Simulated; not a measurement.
**Telling polymorphs of InHO2 apart by H-2**

Computed with an electronic-structure code: DFT, PBE, plane waves and PAW, scalar-relativistic, 420 eV cutoff. Q(H-2) = 2.858 mb, I = 1. The cells come from the Materials Project (computed, not necessarily observed phases), with the atoms as given. Spin–orbit coupling is left out.

Problem. Rank the structures by their largest H-2 |C_Q|, smallest first.
A. P2_13, 16 atoms in the cell run; H site: 1 O at 1.06 Å; also 1 O at 1.46 Å
B. Pa-3, 16 atoms in the cell run; H site: 2 O at 1.21 Å, angle 180°

Solution. B (0.021 MHz), A (0.096 MHz).

Cost: of two timed runs behind this, the shorter needed 8 s of wall time and the longer 9.6 s, on one thread of AMD EPYC 7R13 (Zen 3) or Intel Xeon Platinum 8488C (Sapphire Rapids). Shared hosts; development build.
